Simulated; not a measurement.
Li2S:

```
S Li
1.0
     0.00000    2.84450    2.84450
     2.84450    0.00000    2.84450
     2.84450    2.84450    0.00000
S Li
1 2
Direct
  0.00000 0.00000 0.00000
  0.75000 0.75000 0.75000
  0.25000 0.25000 0.25000
```

Base run:

| Quantity | Value |
| --- | --- |
| Program | unnamed code |
| Functional | LDA |
| Potentials or basis | all-electron LAPW, scalar-relativistic |
| Cutoff | 152 eV |
| Density cutoff | 610 eV |
| Basis error allowed | 0.002 eV/atom |
| k mesh | 8 × 8 × 8 |
| Occupations | fermi-dirac, width 0.05 eV |
| Spin | no spin polarisation |

Its results: band gap on the k mesh 3.17 eV, indirect (least direct gap 4.08 eV); pressure -2.6 GPa.

Problem. The run is repeated on the same cell with these changes: functional from LDA to PBEsol; potentials or basis from all-electron LAPW, scalar-relativistic to all-electron LAPW, non-relativistic. What comes out?

Solution. Band gap on the k mesh 3.24 eV, indirect (least direct gap 4.19 eV); pressure -0.7 GPa.

Not every run made on this cell is shown here.

Wall-clock times with 3 atoms in the input: PBEsol band structure, 1.8 s on 2 threads of Arm Neoverse V2; LDA band structure, 2.2 s on 2 threads of Intel Xeon Platinum 8375C (Ice Lake). This isn't a like-for-like benchmark. The hosts were shared, and the program was a development build.
